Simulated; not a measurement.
**Debugging a calculation of TiSi**

The input below was meant for crystalline TiSi, with PBE, plane waves and PAW.

```yaml
crystal:
  lattice:
    - [3.798949, 0.0, 0.0]
    - [0.0, 1.806697, 2.139481]
    - [0.0, -1.806697, 2.139481]
  atoms:
    - { symbol: Ti, position: [0.0, 0.044836, 0.044836] }
    - { symbol: Si, position: [0.5, 0.556664, 0.556664] }
basis:
  ecutwfc: 420
kpoints:
  mp_grid: { grid: [12, 16, 16] }
hamiltonian:
  xc: pbe
scf:
  occupations: { method: gaussian, width: 0.1 }
  max_iter: 2
  convergence: { accept_max_iter: true }
  initial_density: { chi_scale: 0, normalization: atom }
output:
  forces: true
  stress: true
  eigenvalues: true
```

Command:

```bash
dft run input.yaml --threads 1 --pin off --max-ram 2560MiB --backend cpu --events-out ev --progress --plain --runs-dir out
```

Output, shortened (HF is the Harris–Foulkes energy, dr2 the density residual in eV):

```text
Warning: output.stress: scf.convergence.accept_max_iter lets an SCF close with its threshold on dr2 unmet. What such a close leaves in the stress no threshold then bounds, and a free energy that looks settled does not show it. To mend it, remove scf.convergence.accept_max_iter
Pseudopotential: Ti, paw, valence charge 12, recommended cutoff 420 eV (normal)
Pseudopotential: Si, paw, valence charge 4, recommended cutoff 420 eV (normal)
Crystal: 2 atoms, lattice volume = 29.369 Å³
Basis set: ecut = 420 eV, 573 PW (Γ), exchange–correlation on 54×40×40 points (8 copies of the dense FFT grid, shifted against one another)
Bands: 12, of which v1, the nominal top of the filled ones, is band 8 counted from 1 (7 counted from 0)
Symmetry: 4 space group operations
Space group: Amm2 (ITA 38), of the structure as read, at distance tolerance 3.1e-5 Å
k-points: 511 of 3072 (time reversal used)
Initial density: superposition of atomic densities
SCF iter   1: HF=-3136.704381 eV  Δρ=4.40e-2  dr2=5.07e-1
SCF iter   2: F=-3136.498391 eV  HF=-3136.589023 eV  Δρ=2.38e-2  dr2=1.63e-1
stopped at the declared iteration budget: scf.max_iter = 2 spent with dr2 = 1.6e-1 eV against the standard gate 1.0e-7 eV (scf.convergence.accept_max_iter; the run is reported unconverged — every observable carries the unconverged density's error)
SCF 1 stopped at its iteration budget after 2 iterations (unconverged): F = -3136.498391 eV  dr2 = 1.63e-1
SCF stopped at the declared iteration budget after 2 iterations (unconverged)
Free energy (F): -3136.498391 eV
E sigma→0 (E₀):  -3136.495178 eV
Entropy (-TS):   -0.006427 eV (-3.213 meV/atom)
Fermi energy:    13.361540 eV
--- Forces (eV/Å), atoms counted from 1 ---
  atom   1  Ti    -0.00000000    -0.00000000     0.02959446
  atom   2  Si     0.00000000    -0.00000000    -0.02939285
--- Stress (GPa, compression-positive) ---
        1.529642      -0.000000      -0.000000
       -0.000000       0.116991       0.000000
       -0.000000       0.000000      -1.802268
  P = ⅓ Tr σ = -0.0519 GPa (-0.519 kbar)
```

Task: Name the fault and the cure.

Result: The fault is an unconverged density accepted at the iteration limit. The numbers come from a density that isn't self-consistent. The cure is a higher limit and no acceptance.

The change to the input (which also takes the starting density of the reference run):

```diff
 scf:
-  max_iter: 2
-  convergence: { accept_max_iter: true }
-  initial_density: { chi_scale: 0, normalization: atom }
```

Result of the mended run: a pressure of -0.10 GPa, a largest force of 0.039 eV/Å, no gap.

The mended run took 22 s on 1 thread of Arm Neoverse V1, on a shared host, peak memory 0.48 GiB.